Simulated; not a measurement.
Stationary points along a deformation path in LiBi

Computed with an electronic-structure code, DFT LDA, scalar-relativistic, plane waves, PAW. Cutoff 420 eV, Γ-centred 16×16×12 k-points, Gaussian smearing of 0.15 eV. Spin–orbit coupling is left out, which can shift energies with elements as heavy as these. No spin polarisation. Energies are free energies at this smearing, counted from the undisturbed cell; pressure is positive in compression.

The undisturbed cell (as given, not relaxed at this level; it stands at -2.2 GPa, and it needn't be the usual structure):

```
CELL_PARAMETERS angstrom
3.32059 0.00000 0.00000
0.00000 3.32059 0.00000
0.00000 0.00000 4.31979
ATOMIC_POSITIONS crystal
Li 0.50000 0.50000 0.50000
Bi 0.00000 0.00000 0.00000
```

At fixed volume and fractional coordinates, lengths along (0.000, 0.000, 1.000) are scaled against those across it; ρ is that ratio over its starting value. V = 23.816 Å³/atom. Δσ is the stress along the axis less the mean stress across it (compression positive).

| ρ | ΔE (meV/atom) | Δσ (GPa) | space group |
| --- | --- | --- | --- |
| 0.800 | 22.5 | 0.17 | P4/mmm |
| 0.850 | 17.2 | 1.66 | P4/mmm |
| 0.920 | 3.5 | 1.33 | P4/mmm |
| 0.960 | -0.4 | 0.43 | P4/mmm |
| 1.000 | 0.0 | -0.60 | P4/mmm |
| 1.050 | 7.3 | -2.53 | P4/mmm |
| 1.100 | 24.2 | -5.00 | P4/mmm |
| 1.200 | 93.2 | -10.89 | P4/mmm |
| 1.300 | 194.9 | -15.00 | P4/mmm |

Problem. How does the stress give the slope of the energy, and where is the energy stationary?

Solution. Along the path d ln(length) is 2/3 d ln ρ on the axis and −1/3 d ln ρ across it, so dE/d ln ρ = −(2/3) V Δσ: the energy falls with ρ where Δσ is positive. Δσ vanishes or changes sign between ρ = 0.960 and 1.000, a minimum (near 0.98 by linear interpolation). Pairs of stationary points between two samples would go unseen, and could change a minimum read from distant neighbours into a maximum.

Problem. Integrate that slope from ρ = 1 to 1.200 by the trapezoid rule.

Solution. With V/N in Å³ and 1 eV/Å³ = 160.2 GPa the slopes at ρ = 1.000, 1.050, 1.100, 1.200 are 59, 251, 496, 1079 meV/atom per unit of ln ρ. The steps add 7.6 + 17.4 + 68.5 = 93.5 meV/atom, against 93.2 from the energies; the trapezoid rule misses the curvature of the slope within each step.

In a metal these slopes depend on the k mesh and the smearing.

Cost: 9 of the runs behind this (LDA single point; inputs of 2 atoms) took 17 to 19 s of wall time each (median 17 s), on one thread (processor not recorded). The program was a development build.
